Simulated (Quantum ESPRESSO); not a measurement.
# BeSe (F-43m) in Quantum ESPRESSO: equation of state

How stiff is BeSe in PBEsol, and what volume does it want? The cell is scaled to several volumes.

All numbers are computed with Quantum ESPRESSO 7.5; they aren't measurements. Logs are shortened: lines on timing, memory, paths and dates and some standing lists are left out, and cuts for length are marked.

### 1 The crystal as given

Symmetry: F-43m, No. 216, cubic system. The conventional cell has a = 5.070 Å, b = 5.070 Å, c = 5.070 Å, α = 90.00°, β = 90.00°, γ = 90.00°. Around Se (site symmetry -43m) lie 4 Be at 2.20 Å. Be (site symmetry -43m) is surrounded by 4 Se at 2.20 Å.

### 2 Single point, PBEsol, 15.31 Å³/atom

File pw.in:

```
&CONTROL
  calculation = 'scf'
  prefix = 'pwscf'
  outdir = './tmp'
  pseudo_dir = './pseudo'
  tstress = .true.
  disk_io = 'nowf'
/
&SYSTEM
  ibrav = 0
  nat = 2
  ntyp = 2
  ecutwfc = 45
  ecutrho = 360
  nbnd = 10
  occupations = 'smearing'
  smearing = 'fd'
  degauss = 0.00367493
/
&ELECTRONS
  conv_thr = 4d-10
  electron_maxstep = 120
  mixing_beta = 0.5
/
ATOMIC_SPECIES
Se    78.9710 se_pbesol_v1.uspp.F.UPF
Be     9.0122 be_pbesol_v1.4.uspp.F.UPF
CELL_PARAMETERS angstrom
   0.0000000000    2.4832507856    2.4832507856
   2.4832507856    0.0000000000    2.4832507856
   2.4832507856    2.4832507856    0.0000000000
ATOMIC_POSITIONS crystal
Se     0.7500000000    0.7500000000    0.7500000000
Be     0.0000000000    0.0000000000    0.0000000000
K_POINTS automatic
9 9 9 0 0 0
```

Potentials or basis: GBRV 1.5 PBEsol.

Started as:

```console
> OMP_NUM_THREADS=1 mpirun -n 2 pw.x -nk 2 -in pw.in > pw.out
```

pw.out:

```text
This program is part of the open-source Quantum ESPRESSO suite
     for quantum simulation of materials; please cite
[... 13 lines left out ...]
     --------------------
     sticks:   dense  smooth     PW     G-vecs:    dense   smooth      PW
     Sum        1099     547    163                23829     8393    1459

     Using Slab Decomposition

     bravais-lattice index     =            0
     lattice parameter (alat)  =       6.6364  a.u.
     unit-cell volume          =     206.6752 (a.u.)^3
     number of atoms/cell      =            2
     number of atomic types    =            2
     number of electrons       =        10.00
     number of Kohn-Sham states=           10
     kinetic-energy cutoff     =      45.0000  Ry
     charge density cutoff     =     360.0000  Ry
     scf convergence threshold =      4.0E-10
     mixing beta               =       0.5000
     number of iterations used =            8  plain     mixing
     Exchange-correlation= SLA  PW   PSX  PSC
                           (   1   4  10   8   0   0   0)

     celldm(1)=   6.636429  celldm(2)=   0.000000  celldm(3)=   0.000000
     celldm(4)=   0.000000  celldm(5)=   0.000000  celldm(6)=   0.000000

     crystal axes: (cart. coord. in units of alat)
               a(1) = (   0.000000   0.707107   0.707107 )
               a(2) = (   0.707107   0.000000   0.707107 )
               a(3) = (   0.707107   0.707107   0.000000 )

     reciprocal axes: (cart. coord. in units 2 pi/alat)
               b(1) = ( -0.707107  0.707107  0.707107 )
               b(2) = (  0.707107 -0.707107  0.707107 )
               b(3) = (  0.707107  0.707107 -0.707107 )

     PseudoPot. # 1 for Se read from file:
     se_pbesol_v1.uspp.F.UPF
     Pseudo is Ultrasoft + core correction, Zval =  6.0
     Generated by new atomic code, or converted to UPF format
     Using radial grid of  877 points,  6 beta functions with:
                l(1) =   0
                l(2) =   0
                l(3) =   1
                l(4) =   1
                l(5) =   2
                l(6) =   2
     Q(r) pseudized with  8 coefficients,  rinner =    1.300   1.300   1.300
                                                       1.300   1.300

     PseudoPot. # 2 for Be read from file:
     be_pbesol_v1.4.uspp.F.UPF
     Pseudo is Ultrasoft, Zval =  4.0
     Generated by new atomic code, or converted to UPF format
     Using radial grid of  769 points,  6 beta functions with:
                l(1) =   0
                l(2) =   0
                l(3) =   0
                l(4) =   1
                l(5) =   1
                l(6) =   2
     Q(r) pseudized with 10 coefficients,  rinner =    1.000   1.000   1.000
                                                       1.000   1.000

     atomic species   valence    mass     pseudopotential
     Se                6.00    78.97100     Se( 1.00)
     Be                4.00     9.01220     Be( 1.00)

     24 Sym. Ops. (no inversion) found

   Cartesian axes

     site n.     atom                  positions (alat units)
         1        Se     tau(   1) = (   1.0606602   1.0606602   1.0606602  )
         2        Be     tau(   2) = (   0.0000000   0.0000000   0.0000000  )

     number of k points=    35  Fermi-Dirac smearing, width (Ry)=  0.0037
                       cart. coord. in units 2pi/alat
        k(    1) = (   0.0000000   0.0000000   0.0000000), wk =   0.0027435
        k(    2) = (   0.0785674   0.0785674  -0.0785674), wk =   0.0219479
        k(    3) = (   0.1571348   0.1571348  -0.1571348), wk =   0.0219479
        k(    4) = (   0.2357023   0.2357023  -0.2357023), wk =   0.0219479
        k(    5) = (   0.3142697   0.3142697  -0.3142697), wk =   0.0219479
        k(    6) = (   0.1571348   0.0000000  -0.0000000), wk =   0.0164609
        k(    7) = (   0.2357023   0.0785674  -0.0785674), wk =   0.0658436
        k(    8) = (   0.3142697   0.1571348  -0.1571348), wk =   0.0658436
        k(    9) = (   0.3928371   0.2357023  -0.2357023), wk =   0.0658436
        k(   10) = (  -0.2357023  -0.3928371   0.3928371), wk =   0.0658436
        k(   11) = (  -0.1571348  -0.3142697   0.3142697), wk =   0.0658436
        k(   12) = (  -0.0785674  -0.2357023   0.2357023), wk =   0.0658436
        k(   13) = (  -0.0000000  -0.1571348   0.1571348), wk =   0.0329218
        k(   14) = (   0.3142697   0.0000000  -0.0000000), wk =   0.0164609
        k(   15) = (   0.3928371   0.0785674  -0.0785674), wk =   0.0658436
        k(   16) = (   0.4714045   0.1571348  -0.1571348), wk =   0.0658436
        k(   17) = (  -0.1571348  -0.4714045   0.4714045), wk =   0.0658436
        k(   18) = (  -0.0785674  -0.3928371   0.3928371), wk =   0.0658436
        k(   19) = (  -0.0000000  -0.3142697   0.3142697), wk =   0.0329218
        k(   20) = (   0.4714045   0.0000000  -0.0000000), wk =   0.0164609
        k(   21) = (   0.5499719   0.0785674  -0.0785674), wk =   0.0658436
        k(   22) = (  -0.0785674  -0.5499719   0.5499719), wk =   0.0658436
        k(   23) = (  -0.0000000  -0.4714045   0.4714045), wk =   0.0329218
        k(   24) = (   0.6285394   0.0000000  -0.0000000), wk =   0.0164609
        k(   25) = (  -0.0000000  -0.6285394   0.6285394), wk =   0.0329218
        k(   26) = (   0.3142697   0.1571348  -0.0000000), wk =   0.0658436
        k(   27) = (   0.3928371   0.2357023  -0.0785674), wk =   0.1316872
        k(   28) = (  -0.2357023  -0.3928371   0.5499719), wk =   0.1316872
        k(   29) = (   0.4714045   0.1571348  -0.0000000), wk =   0.0658436
        k(   30) = (  -0.1571348  -0.4714045   0.6285394), wk =   0.1316872
        k(   31) = (  -0.0785674  -0.3928371   0.5499719), wk =   0.1316872
        k(   32) = (   0.0000000  -0.3142697   0.4714045), wk =   0.0658436
        k(   33) = (  -0.0785674  -0.5499719   0.7071068), wk =   0.0658436
        k(   34) = (  -0.0000000  -0.4714045   0.6285394), wk =   0.0658436
        k(   35) = (  -0.0785674  -0.3928371   0.7071068), wk =   0.0658436

     Dense  grid:    23829 G-vectors     FFT dimensions: (  45,  45,  45)

     Smooth grid:     8393 G-vectors     FFT dimensions: (  30,  30,  30)

     Initial potential from superposition of free atoms

     starting charge       9.9998, renormalised to      10.0000
[... 32 lines left out ...]
     Davidson diagonalization with overlap
     c_bands:  1 eigenvalues not converged
     ethr =  8.85E-07,  avg # of iterations =  7.7

     total energy              =     -71.51476157 Ry
     estimated scf accuracy    <       0.00000101 Ry

     iteration #  5     ecut=    45.00 Ry     beta= 0.50
     Davidson diagonalization with overlap
     ethr =  1.01E-08,  avg # of iterations =  5.6

     total energy              =     -71.51476332 Ry
     estimated scf accuracy    <       0.00000006 Ry

     iteration #  6     ecut=    45.00 Ry     beta= 0.50
     Davidson diagonalization with overlap
     ethr =  6.28E-10,  avg # of iterations =  3.7

     total energy              =     -71.51476336 Ry
     estimated scf accuracy    <          8.8E-09 Ry

     iteration #  7     ecut=    45.00 Ry     beta= 0.50
     Davidson diagonalization with overlap
     ethr =  8.75E-11,  avg # of iterations =  2.0

     End of self-consistent calculation

          k = 0.0000 0.0000 0.0000 (  1067 PWs)   bands (ev):

   -91.7981  -7.9266   6.6398   6.6398   6.6398  11.5917  11.5917  11.5917
    11.6651  19.1115

          k = 0.0786 0.0786-0.0786 (  1028 PWs)   bands (ev):

   -91.7980  -7.7843   5.4198   6.4340   6.4340  11.4535  11.9221  11.9221
    13.0554  18.5251

          k = 0.1571 0.1571-0.1571 (  1041 PWs)   bands (ev):

   -91.7980  -7.3833   3.3252   6.0092   6.0092  11.3904  12.4954  12.4954
    15.1627  17.9818

          k = 0.2357 0.2357-0.2357 (  1059 PWs)   bands (ev):

   -91.7981  -6.8254   1.4670   5.6291   5.6291  11.3273  12.6708  12.6708
    16.4781  18.8699

          k = 0.3143 0.3143-0.3143 (  1044 PWs)   bands (ev):

   -91.7980  -6.3631   0.3240   5.4189   5.4189  11.2868  12.5782  12.5782
    16.6996  20.5079

          k = 0.1571 0.0000-0.0000 (  1038 PWs)   bands (ev):

   -91.7981  -7.7369   5.6604   6.0302   6.0302  11.1201  12.5064  12.5064
    12.8695  17.0861

          k = 0.2357 0.0786-0.0786 (  1041 PWs)   bands (ev):

   -91.7981  -7.4214   3.9663   5.5282   5.7874  11.1950  12.6794  13.3025
    14.1110  16.8463

          k = 0.3143 0.1571-0.1571 (  1054 PWs)   bands (ev):

   -91.7980  -6.9093   2.0920   5.1709   5.3376  11.4333  12.8004  13.6070
    14.7879  18.4473

          k = 0.3928 0.2357-0.2357 (  1054 PWs)   bands (ev):

   -91.7980  -6.3915   0.7251   4.8841   5.0543  11.5017  12.7238  13.3833
    16.1673  19.0500

          k =-0.2357-0.3928 0.3928 (  1060 PWs)   bands (ev):

   -91.7980  -6.2157   0.3323   4.5966   5.1936  11.6297  12.6989  13.0975
    17.1156  19.4582

          k =-0.1571-0.3143 0.3143 (  1051 PWs)   bands (ev):

   -91.7980  -6.5478   1.0987   4.5564   5.5519  11.8283  12.8616  12.9057
    16.4610  18.1924

          k =-0.0786-0.2357 0.2357 (  1050 PWs)   bands (ev):

   -91.7981  -7.0959   2.6657   4.8092   6.0314  11.9304  12.5796  13.0302
    15.1754  17.0065

          k =-0.0000-0.1571 0.1571 (  1037 PWs)   bands (ev):

   -91.7981  -7.5552   4.4074   5.4614   6.4248  11.7675  12.0374  12.5703
    14.1455  17.2586

          k = 0.3143 0.0000-0.0000 (  1054 PWs)   bands (ev):

   -91.7981  -7.2018   3.8924   4.9571   4.9571  10.4232  12.8588  14.4643
    14.4643  16.9376

          k = 0.3928 0.0786-0.0786 (  1047 PWs)   bands (ev):

   -91.7980  -6.7741   2.6022   4.4666   4.5555  10.4389  12.5453  14.8686
    15.2080  18.8139

          k = 0.4714 0.1571-0.1571 (  1050 PWs)   bands (ev):

   -91.7980  -6.2812   1.3534   3.8009   4.4272  10.6532  13.5789  14.7577
    15.1325  20.2937

          k =-0.1571-0.4714 0.4714 (  1065 PWs)   bands (ev):

   -91.7980  -6.0007   0.7599   3.2490   4.5936  10.9045  14.4834  14.7002
    15.7668  18.8135

          k =-0.0786-0.3928 0.3928 (  1058 PWs)   bands (ev):

   -91.7980  -6.1660   1.0994   3.0416   5.0178  11.3904  14.1937  14.3606
    16.6454  18.0492

          k =-0.0000-0.3143 0.3143 (  1061 PWs)   bands (ev):

   -91.7980  -6.6306   1.9703   3.4816   5.5837  11.9886  13.4166  13.9291
    15.1605  16.8686

          k = 0.4714 0.0000-0.0000 (  1030 PWs)   bands (ev):

   -91.7980  -6.4541   2.2223   4.0872   4.0872   9.5951  11.4152  16.7281
    16.7281  19.5053

          k = 0.5500 0.0786-0.0786 (  1054 PWs)   bands (ev):

   -91.7980  -6.0611   1.5236   3.4216   3.8950   9.6636  11.5201  17.1530
    17.2501  21.1814

          k =-0.0786-0.5500 0.5500 (  1054 PWs)   bands (ev):

   -91.7980  -5.7988   1.2736   2.4221   4.0146  10.0722  13.0439  16.8197
    16.9752  19.4199

          k =-0.0000-0.4714 0.4714 (  1063 PWs)   bands (ev):

   -91.7980  -5.8488   1.4391   1.9392   4.4224  10.6302  15.4274  15.7845
    16.5110  17.1639

          k = 0.6285 0.0000-0.0000 (  1054 PWs)   bands (ev):

   -91.7980  -5.8274   1.1150   3.6228   3.6228   8.9548  10.7570  18.8007
    18.8007  21.7682

          k =-0.0000-0.6285 0.6285 (  1051 PWs)   bands (ev):

   -91.7980  -5.7182   1.0577   3.0477   3.6653   9.3305  11.2259  18.5856
    18.7436  20.7350

          k = 0.3143 0.1571-0.0000 (  1050 PWs)   bands (ev):

   -91.7981  -7.0473   3.0079   4.4387   5.5435  11.3451  13.1776  13.6845
    14.2883  17.5583

          k = 0.3928 0.2357-0.0786 (  1055 PWs)   bands (ev):

   -91.7980  -6.5358   1.6872   3.8474   5.0763  11.7949  12.8907  14.2210
    14.9660  18.6491

          k =-0.2357-0.3928 0.5500 (  1057 PWs)   bands (ev):

   -91.7980  -6.1232   0.7429   3.6834   4.6910  11.9506  12.5132  14.8812
    16.1946  18.4371

          k = 0.4714 0.1571-0.0000 (  1054 PWs)   bands (ev):

   -91.7980  -6.3533   1.9126   3.6009   4.2155  10.6070  12.2731  14.9101
    16.6881  19.8476

          k =-0.1571-0.4714 0.6285 (  1059 PWs)   bands (ev):

   -91.7980  -5.9609   1.3101   2.9297   3.8661  11.1094  13.2719  14.5589
    17.1975  19.0866

          k =-0.0786-0.3928 0.5500 (  1055 PWs)   bands (ev):

   -91.7980  -5.8485   1.1847   2.4674   4.0029  11.5332  13.7838  15.7558
    16.2213  17.5148

          k = 0.0000-0.3143 0.4714 (  1054 PWs)   bands (ev):

   -91.7980  -6.1054   1.4472   2.6880   4.5003  12.1489  13.0301  14.6272
    16.5784  18.3032

          k =-0.0786-0.5500 0.7071 (  1055 PWs)   bands (ev):

   -91.7980  -5.7927   1.2533   3.1593   3.3189  10.0439  11.6602  16.8655
    18.4192  20.5994

          k =-0.0000-0.4714 0.6285 (  1055 PWs)   bands (ev):

   -91.7980  -5.7057   1.4502   2.2273   3.4568  10.8250  13.1024  16.0220
    16.8721  19.6896

          k =-0.0786-0.3928 0.7071 (  1054 PWs)   bands (ev):

   -91.7980  -5.7298   1.5845   2.2935   3.1129  12.4407  13.3903  14.3299
    16.1380  19.6418

     the Fermi energy is     7.9474 ev

!    total energy              =     -71.51476336 Ry
     estimated scf accuracy    <          3.0E-11 Ry
     smearing contrib. (-TS)   =      -0.00000000 Ry
     internal energy E=F+TS    =     -71.51476336 Ry

     The total energy is F=E-TS. E is the sum of the following terms:
     one-electron contribution =     -14.99639777 Ry
     hartree contribution      =       7.48714143 Ry
     xc contribution           =     -34.50139579 Ry
     ewald contribution        =     -29.50411123 Ry

     convergence has been achieved in   7 iterations

     Computing stress (Cartesian axis) and pressure

          total   stress  (Ry/bohr**3)                   (kbar)     P=       94.98
   0.00064568   0.00000000  -0.00000000           94.98        0.00       -0.00
  -0.00000000   0.00064568  -0.00000000           -0.00       94.98       -0.00
  -0.00000000  -0.00000000   0.00064568           -0.00       -0.00       94.98

=------------------------------------------------------------------------------=
   JOB DONE.
=------------------------------------------------------------------------------=
```

It took 4.6 s on 2 MPI ranks of Intel Xeon Platinum 8488C (Sapphire Rapids), shared host; peak memory 0.18 GiB.

What came out:

```yaml
Free_energy: -973.0079 eV
Pressure: 9.5 GPa
Band_gap_on_the_k_mesh: 2.32 eV, indirect (least direct gap 4.95 eV)
```

Caveat: an odd mesh through Γ misses points on the zone boundary, where band edges often lie.

### 3 Single point, PBEsol, 15.64 Å³/atom

pw.in, as its differences from that of step 2:

```diff
@@ -28,5 +28,5 @@
 CELL_PARAMETERS angstrom
-   0.0000000000    2.4832507856    2.4832507856
-   2.4832507856    0.0000000000    2.4832507856
-   2.4832507856    2.4832507856    0.0000000000
+   0.0000000000    2.5007390434    2.5007390434
+   2.5007390434    0.0000000000    2.5007390434
+   2.5007390434    2.5007390434    0.0000000000
 ATOMIC_POSITIONS crystal
```

Potentials or basis: GBRV 1.5 PBEsol.

Started as:

```console
> OMP_NUM_THREADS=1 mpirun -n 2 pw.x -nk 2 -in pw.in > pw.out
```

Run time: 4.7 s. Hardware: 2 MPI ranks of Intel Xeon Platinum 8488C (Sapphire Rapids), shared host; peak memory 0.2 GiB.

It converged, with:

```
Free energy            : -973.0419 eV
Pressure               : 7.2 GPa
Band gap on the k mesh : 2.37 eV, indirect (least direct gap 4.86 eV)
```

Caveat: an odd mesh through Γ misses points on the zone boundary, where band edges often lie.

### 4 Single point, PBEsol, 15.96 Å³/atom

pw.in, as its differences from that of step 3:

```diff
@@ -28,5 +28,5 @@
 CELL_PARAMETERS angstrom
-   0.0000000000    2.5007390434    2.5007390434
-   2.5007390434    0.0000000000    2.5007390434
-   2.5007390434    2.5007390434    0.0000000000
+   0.0000000000    2.5179860645    2.5179860645
+   2.5179860645    0.0000000000    2.5179860645
+   2.5179860645    2.5179860645    0.0000000000
 ATOMIC_POSITIONS crystal
```

Started as:

```console
> OMP_NUM_THREADS=1 mpirun -n 2 pw.x -nk 2 -in pw.in > pw.out
```

It took 5.1 s on 2 MPI ranks of Intel Xeon Platinum 8488C (Sapphire Rapids), shared host; peak memory 0.22 GiB.

It converged, with:

| Quantity | Value |
| --- | --- |
| Free energy | -973.0668 eV |
| Pressure | 5.1 GPa |
| Band gap on the k mesh | 2.42 eV, indirect (least direct gap 4.70 eV) |

Caveat: an odd mesh through Γ misses points on the zone boundary, where band edges often lie.

### 5 Single point, PBEsol, 16.29 Å³/atom

pw.in, as its differences from that of step 4:

```diff
@@ -28,5 +28,5 @@
 CELL_PARAMETERS angstrom
-   0.0000000000    2.5179860645    2.5179860645
-   2.5179860645    0.0000000000    2.5179860645
-   2.5179860645    2.5179860645    0.0000000000
+   0.0000000000    2.5350000000    2.5350000000
+   2.5350000000    0.0000000000    2.5350000000
+   2.5350000000    2.5350000000    0.0000000000
 ATOMIC_POSITIONS crystal
```

Started as:

```console
> OMP_NUM_THREADS=1 mpirun -n 2 pw.x -nk 2 -in pw.in > pw.out
```

Run time: 5.2 s. Hardware: 2 MPI ranks of Intel Xeon Platinum 8488C (Sapphire Rapids), shared host; peak memory 0.24 GiB.

The run converged. Its results:

- Free energy: -973.0835 eV
- Pressure: 3.1 GPa
- Band gap on the k mesh: 2.46 eV, indirect (least direct gap 4.55 eV)

Caveat: an odd mesh through Γ misses points on the zone boundary, where band edges often lie.

### 6 Single point, PBEsol, 16.62 Å³/atom

pw.in, as its differences from that of step 5:

```diff
@@ -28,5 +28,5 @@
 CELL_PARAMETERS angstrom
-   0.0000000000    2.5350000000    2.5350000000
-   2.5350000000    0.0000000000    2.5350000000
-   2.5350000000    2.5350000000    0.0000000000
+   0.0000000000    2.5517885687    2.5517885687
+   2.5517885687    0.0000000000    2.5517885687
+   2.5517885687    2.5517885687    0.0000000000
 ATOMIC_POSITIONS crystal
```

Potentials or basis: GBRV 1.5 PBEsol.

Started as:

```console
> OMP_NUM_THREADS=1 mpirun -n 2 pw.x -nk 2 -in pw.in > pw.out
```

Wall time 5.2 s (2 MPI ranks of Intel Xeon Platinum 8488C (Sapphire Rapids), shared host); peak memory 0.24 GiB.

The run converged. Its results:

| Item | Value |
| --- | --- |
| Free energy | -973.0927 eV |
| Pressure | 1.4 GPa |
| Band gap on the k mesh | 2.51 eV, indirect (least direct gap 4.40 eV) |

Caveat: an odd mesh through Γ misses points on the zone boundary, where band edges often lie.

### 7 Single point, PBEsol, 16.94 Å³/atom

pw.in, as its differences from that of step 6:

```diff
@@ -28,5 +28,5 @@
 CELL_PARAMETERS angstrom
-   0.0000000000    2.5517885687    2.5517885687
-   2.5517885687    0.0000000000    2.5517885687
-   2.5517885687    2.5517885687    0.0000000000
+   0.0000000000    2.5683590887    2.5683590887
+   2.5683590887    0.0000000000    2.5683590887
+   2.5683590887    2.5683590887    0.0000000000
 ATOMIC_POSITIONS crystal
```

Started as:

```console
> OMP_NUM_THREADS=1 mpirun -n 2 pw.x -nk 2 -in pw.in > pw.out
```

It took 5.2 s on 2 MPI ranks of Intel Xeon Platinum 8488C (Sapphire Rapids), shared host; peak memory 0.24 GiB.

It converged, with:

| Quantity | Value |
| --- | --- |
| Free energy | -973.0952 eV |
| Pressure | -0.2 GPa |
| Band gap on the k mesh | 2.55 eV, indirect (least direct gap 4.26 eV) |

Caveat: an odd mesh through Γ misses points on the zone boundary, where band edges often lie.

### 8 Single point, PBEsol, 17.27 Å³/atom

pw.in, as its differences from that of step 7:

```diff
@@ -28,5 +28,5 @@
 CELL_PARAMETERS angstrom
-   0.0000000000    2.5683590887    2.5683590887
-   2.5683590887    0.0000000000    2.5683590887
-   2.5683590887    2.5683590887    0.0000000000
+   0.0000000000    2.5847185048    2.5847185048
+   2.5847185048    0.0000000000    2.5847185048
+   2.5847185048    2.5847185048    0.0000000000
 ATOMIC_POSITIONS crystal
```

Started as:

```console
> OMP_NUM_THREADS=1 mpirun -n 2 pw.x -nk 2 -in pw.in > pw.out
```

It took 5.4 s on 2 MPI ranks of Intel Xeon Platinum 8488C (Sapphire Rapids), shared host; peak memory 0.24 GiB.

Results (log left out):

| Item | Value |
| --- | --- |
| Free energy | -973.0914 eV |
| Pressure | -1.7 GPa |
| Band gap on the k mesh | 2.59 eV, indirect (least direct gap 4.12 eV) |

Caveat: an odd mesh through Γ misses points on the zone boundary, where band edges often lie.

### 9 Equation of state, PBEsol

Potentials or basis: GBRV 1.5 PBEsol.

This step only gathers the single runs of the series.

Results:

```yaml
Equilibrium_volume: 16.90 Å³/atom
Bulk_modulus: 80 GPa
Pressure_derivative_of_the_bulk_modulus: 3.9
```

Energy against volume, from the lowest point:
| volume (Å³/atom) | energy (meV/atom) |
| --- | --- |
| 15.313 | 43.63 |
| 15.639 | 26.65 |
| 15.965 | 14.20 |
| 16.290 | 5.85 |
| 16.616 | 1.23 |
| 16.942 | 0.00 |
| 17.268 | 1.87 |

Zero-point motion and thermal expansion aren't in these numbers.
